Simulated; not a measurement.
## An input for ScB12

```yaml
crystal:
  lattice:
    - [0.0, 3.701, 3.701]
    - [3.701, 0.0, 3.701]
    - [3.701, 3.701, 0.0]
  atoms:
    - { symbol: Sc, position: [0.0, 0.0, 0.0] }
    - { symbol: B, position: [0.837, 0.5, 0.5] }
    - { symbol: B, position: [0.837, 0.5, 0.163] }
    - { symbol: B, position: [0.5, 0.837, 0.163] }
    - { symbol: B, position: [0.5, 0.837, 0.5] }
    - { symbol: B, position: [0.163, 0.5, 0.5] }
    - { symbol: B, position: [0.5, 0.163, 0.5] }
    - { symbol: B, position: [0.5, 0.163, 0.837] }
    - { symbol: B, position: [0.163, 0.5, 0.837] }
    - { symbol: B, position: [0.163, 0.837, 0.5] }
    - { symbol: B, position: [0.5, 0.5, 0.837] }
    - { symbol: B, position: [0.5, 0.5, 0.163] }
    - { symbol: B, position: [0.837, 0.163, 0.5] }
kpoints:
  mp_grid: { grid: [0, 8, 8] }
scf:
  occupations: { method: fermi_dirac, width: 0.05 }
  max_iter: 60
hamiltonian:
  xc: pbe
  pseudopotentials: { kind: paw }
output:
  forces: true
  stress: true
  populations: true
  efg:
    quadrupole_moments_barn: { Sc: -0.22, B: 0.04059 }
    contact_densities: true
```

```sh
dft run input.yaml --threads 1 --pin off --max-ram 2560MiB --backend cpu --events-out ev --progress --plain --runs-dir out
```

Question: What happens when this input is run?

Answer: The input was rejected before any iteration. The input holds a mesh with a zero. The program says:

```
Error: invalid value for `kpoints.mp_grid.grid`: each dimension must be in 1..=255
```

Against a sound input the change was `kpoints.mp_grid.grid`: [8, 8, 8] → [0, 8, 8]; `scf.max_iter`: not typed → 60.

With the sound settings the run converges and gives V_zz (10²¹ V/m²) B 1.25 (η 0.81), and under 0.004 at the other sites. The largest force is 0.4 eV/Å, so the atoms aren't at the calculated equilibrium and relaxing them would move these values. The run finds no gap above 0.1 eV (a metal, or nearly one), so the gradients can move by 10 % or more with the k-mesh.
